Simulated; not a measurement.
# HfS3 (P2_1/m): settings compared, part 2 of 2

**3. Band structure, LDA**

The input, input.yaml:

```yaml
crystal:
  lattice:
    - [5.1340115123, 0.0, 0.0]
    - [0.0, 3.59888445, 0.0]
    - [-1.205881944, 0.0, 9.0894540011]
  atoms:
    - { symbol: Hf, position: [0.71441515, 0.25, 0.34864046] }
    - { symbol: Hf, position: [0.28558485, 0.75, 0.65135954] }
    - { symbol: S, position: [0.47284278, 0.75, 0.17804855] }
    - { symbol: S, position: [0.52715722, 0.25, 0.82195145] }
    - { symbol: S, position: [0.76229764, 0.75, 0.55190101] }
    - { symbol: S, position: [0.23770236, 0.25, 0.44809899] }
    - { symbol: S, position: [0.12427096, 0.25, 0.82181522] }
    - { symbol: S, position: [0.87572904, 0.75, 0.17818478] }
kpoints:
  mp_grid: { grid: [5, 7, 3] }
  band_path:
    path:
      - [0.0, 0.0, 0.0]
      - [0.0, 0.0, 0.5]
      - [-0.4713328177, 0.0, 0.6107071406]
      - [-0.5, 0.0, 0.5]
      - [-0.5, 0.5, 0.5]
      - [-0.5286671823, 0.5, 0.3892928594]
      - [-0.5, 0.5, 0.0]
      - [-0.5, 0.0, 0.0]
    npoints: 8
scf:
  occupations: { method: fermi_dirac, width: 0.05 }
hamiltonian:
  xc: lda
  pseudopotentials: { kind: all_electron, lapw: { basis_error: 0.002 } }
output:
  forces: true
  stress: true
  eigenvalues: true
```

Potentials or basis: all-electron LAPW, scalar-relativistic.

Launch:

```
> dft run input.yaml --threads 4 --pin off --max-ram 12288MiB --backend cpu --events-out ev --progress --plain --runs-dir out
```

Log:

```text
Warning: RAYON_NUM_THREADS=4 ignored (pool sized by the plan → 4); use --threads N
LAPW: plane waves up to 8.239 Å⁻¹, error target 2.0e-3 eV per atom; small_component_spin mean_spin; S in spheres of 1.034 Å, 14 of its electrons in bands, Dirac shells []; Hf in spheres of 1.408 Å, 42 of its electrons in bands, Dirac shells [] (how accurate: hamiltonian.pseudopotentials.lapw.basis_error, Limitations)
[... 68 lines left out ...]
  k-point 1: bands = ["-363.1675", "-363.1675", "-363.1566", "-363.1566", "-363.1183", "-363.1183", "-195.1620", "-195.1620", "-195.1491", "-195.1491", "-194.2635", "-194.2635", "-191.5654", "-191.5654", "-191.5431", "-191.5431", "-191.5220", "-191.5220", "-191.5144", "-191.5144", "-191.5107", "-191.5107", "-141.0040", "-141.0040", "-140.9901", "-140.9901", "-140.7998", "-140.7998", "-140.7868", "-140.7868", "-140.7845", "-140.7845", "-140.7711", "-140.7711", "-139.9630", "-139.9630", "-139.9571", "-139.9571", "-139.9461", "-139.9461", "-52.4323", "-52.4315", "-21.2146", "-21.1870", "-21.0999", "-21.0926", "-21.0239", "-21.0044", "-5.8789", "-5.7483", "-3.4242", "-2.5861", "-2.4816", "-2.4797", "-2.4702", "-2.4481", "-2.4473", "-2.4450", "-2.4416", "-2.4414", "-2.4349", "-2.4310", "-2.4281", "-2.4121", "-2.4106", "-1.9590", "-0.7958", "-0.7740", "3.4285", "3.6504", "3.8145", "4.6727", "5.2945", "5.7118", "5.8051", "6.9164", "7.2309", "7.8118", "8.5116", "8.7877", "8.8363", "8.9127", "9.0650", "9.1879", "10.1715", "10.9460", "12.8671", "12.9911", "13.1840", "13.3367", "13.6946", "13.7204", "13.8079", "14.1263", "14.8092", "14.8197", "14.8834", "14.9993", "15.4003", "16.3498", "17.0032"]
  k-point 2: bands = ["-363.1675", "-363.1675", "-363.1566", "-363.1566", "-363.1183", "-363.1183", "-195.1620", "-195.1620", "-195.1491", "-195.1491", "-194.2635", "-194.2635", "-191.5654", "-191.5654", "-191.5431", "-191.5431", "-191.5220", "-191.5220", "-191.5144", "-191.5144", "-191.5107", "-191.5107", "-141.0040", "-141.0040", "-140.9901", "-140.9901", "-140.7998", "-140.7998", "-140.7868", "-140.7868", "-140.7845", "-140.7845", "-140.7711", "-140.7711", "-139.9630", "-139.9630", "-139.9571", "-139.9571", "-139.9461", "-139.9461", "-52.4315", "-52.4308", "-21.2073", "-21.1840", "-21.1296", "-21.1249", "-21.0198", "-21.0023", "-5.8367", "-5.6181", "-3.3730", "-2.5846", "-2.4796", "-2.4783", "-2.4691", "-2.4543", "-2.4498", "-2.4478", "-2.4441", "-2.4429", "-2.4313", "-2.4292", "-2.4283", "-2.4131", "-2.4129", "-1.9540", "-0.7453", "-0.7308", "3.4845", "3.6184", "4.4483", "4.7616", "4.8124", "5.4776", "5.7054", "6.5994", "6.7194", "8.0871", "8.2645", "8.2767", "8.4995", "8.5844", "8.7654", "8.9335", "10.9606", "11.4519", "12.9174", "13.1290", "13.2800", "13.3806", "13.4179", "13.4218", "13.9668", "14.2437", "14.9332", "15.1471", "15.1881", "15.4342", "16.2588", "17.0479", "17.1831"]
  k-point 31: bands = ["-363.1675", "-363.1675", "-363.1566", "-363.1566", "-363.1183", "-363.1183", "-195.1620", "-195.1620", "-195.1491", "-195.1491", "-194.2635", "-194.2635", "-191.5654", "-191.5654", "-191.5431", "-191.5431", "-191.5220", "-191.5220", "-191.5144", "-191.5144", "-191.5107", "-191.5107", "-141.0040", "-141.0040", "-140.9901", "-140.9901", "-140.7998", "-140.7998", "-140.7868", "-140.7868", "-140.7845", "-140.7845", "-140.7711", "-140.7711", "-139.9630", "-139.9630", "-139.9571", "-139.9571", "-139.9461", "-139.9461", "-52.4282", "-52.4281", "-21.2554", "-21.2546", "-21.1713", "-21.1690", "-21.0024", "-21.0011", "-5.2915", "-5.2628", "-2.6565", "-2.6153", "-2.4799", "-2.4794", "-2.4754", "-2.4754", "-2.4592", "-2.4587", "-2.4413", "-2.4413", "-2.4300", "-2.4279", "-2.4181", "-2.4180", "-2.2456", "-2.1495", "-1.2751", "-1.2544", "3.7278", "3.8946", "5.1054", "5.1862", "5.7513", "5.8637", "5.8871", "5.9987", "6.1216", "6.2330", "7.2749", "7.3839", "7.5783", "7.7946", "8.1861", "8.2344", "11.2005", "11.2958", "12.4472", "12.7699", "12.9473", "13.0875", "13.4340", "13.7916", "14.2429", "14.3106", "15.1454", "15.3828", "15.7594", "16.1592", "16.8511", "17.1182", "17.6808"]
```

It took 64 s on 4 threads of AMD EPYC 7R43 (Zen 3), shared host; peak memory 1 GiB.

What came out:

| Item | Value |
| --- | --- |
| Free energy | -885003.1377 eV |
| Pressure | -3.9 GPa |
| Largest force | 0.291 eV/Å |
| Band gap on the k mesh | 0.94 eV, indirect (least direct gap 0.98 eV) |
| Band gap along the path | 0.95 eV, indirect (least direct gap 0.97 eV) |

Forces in eV/Å, atoms in the order of the input:
```
Hf   0.003  0.000  0.032
Hf  -0.003  0.000 -0.032
S   -0.197  0.000  0.186
S    0.197  0.000 -0.186
S   -0.005  0.000 -0.013
S    0.005  0.000  0.013
S   -0.198  0.000 -0.214
S    0.198  0.000  0.214
```

Levels at the corners of the path, in eV from the valence-band top:
```csv
point,band 80,band 81,band 82,band 83,band 84,band 85,band 86,band 87,band 88,band 89
Γ,-0.46,-0.43,-0.29,-0.11,0.00,1.02,1.67,3.67,3.77,3.92
Y,-0.42,-0.37,-0.30,-0.16,-0.03,0.95,1.75,3.65,3.79,4.04
H,-1.58,-1.03,-0.48,-0.23,-0.21,1.40,1.53,1.74,1.86,2.95
C,-1.61,-1.05,-0.56,-0.24,-0.21,1.38,1.55,1.75,1.82,3.00
E,-1.94,-1.56,-1.56,-1.09,-1.09,1.75,1.75,3.53,3.53,3.84
M1,-1.94,-1.55,-1.55,-1.08,-1.08,1.78,1.78,3.48,3.48,3.84
A,-1.88,-1.62,-1.62,-0.99,-0.99,1.74,1.74,3.46,3.46,3.74
X,-1.64,-0.62,-0.22,-0.20,-0.15,1.37,1.56,1.72,1.80,2.96
```

Caveat: spin-orbit coupling is left out, which moves the levels of the heavy elements.

**4. How close it comes**

Step 2. Against the measured gap of HfS3, 2.45 eV (optical; “Insulator-to-superconductor transition in quasi-one-dimensional HfS3 under pressure”, 2021, arxiv:2111.02060), the calculated 1.00 eV is off by -1.45 eV. So large a miss can be the level of theory's own, or it may mean another phase, state or a wrong row. Spin-orbit coupling on Hf is left out. The value is that of PBEsol, without temperature or zero-point motion. Semilocal functionals fall short of measured gaps as a rule. The cell is a database's relaxed one, not the measured one, which moves gaps too.

Step 3. Measured gap of HfS3: 2.45 eV (optical; “Insulator-to-superconductor transition in quasi-one-dimensional HfS3 under pressure”, 2021, arxiv:2111.02060). This calculation gives 0.95 eV (-1.50 eV). So large a miss can be the level of theory's own, or it may mean another phase, state or a wrong row. Spin-orbit coupling on Hf is left out. The value is that of LDA, without temperature or zero-point motion. Semilocal functionals fall short of measured gaps as a rule. The cell is a database's relaxed one, not the measured one, which moves gaps too.
